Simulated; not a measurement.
VH under changes of volume

One of the cells (7.573 Å³/atom); the others are scaled copies at fixed shape and fractional positions:

```
CELL_PARAMETERS angstrom
0.00000 1.96375 1.96375
1.96375 0.00000 1.96375
1.96375 1.96375 0.00000
ATOMIC_POSITIONS crystal
V 0.00000 0.00000 0.00000
H 0.50000 0.50000 0.50000
```

The cell comes from a database or a generator and needn't be the stable form of this composition.

* Program: an electronic-structure code
* Functional: PBE
* Potentials or basis: built-in PAW
* Cutoff: 420 eV (not typed: the program's choice for these potentials)
* k mesh: 12 × 12 × 12
* Occupations: fermi-dirac, width 0.05 eV
* Spin: collinear spin, ferromagnetic start
* Starting moments: [2.0, 0.0] μB

```csv
volume (Å³/atom),energy over the lowest point (meV/atom),pressure (GPa)
7.119,?,?
7.270,14.00,11.8
7.421,5.15,7.0
7.573,0.61,2.7
7.724,0.00,-1.3
7.876,2.95,-4.9
8.027,9.14,-8.1
```

Q: What does the run at 7.119 Å³/atom give?

A: Energy over the lowest point 27.61 meV/atom; pressure 17.1 GPa.

Worked out: A Birch-Murnaghan fit of order 3 (a polynomial in V^(-2/3)) to the other rows has its minimum at 7.67 Å³/atom with B0 = V·E''(V) = 197 GPa and B' = 3.9. It gives 27.57 meV/atom at 7.119 Å³/atom, against the run's 27.61, and -dE/dV = 17.1 GPa, against 17.1.

Energies are extrapolated to zero smearing.

Caveats: the starting moments weren't kept.

Run times: 7 timed runs behind this (PBE single point; inputs of 2 atoms) took 1.2 to 1.4 s of wall time each (median 1.3 s), on 2 threads of Arm Neoverse V2. Launch command: `dft run input.yaml --threads 2 --pin off --max-ram 5120MiB --backend cpu --events-out ev --progress --plain --runs-dir out`. The hosts were shared, and the program was a development build.
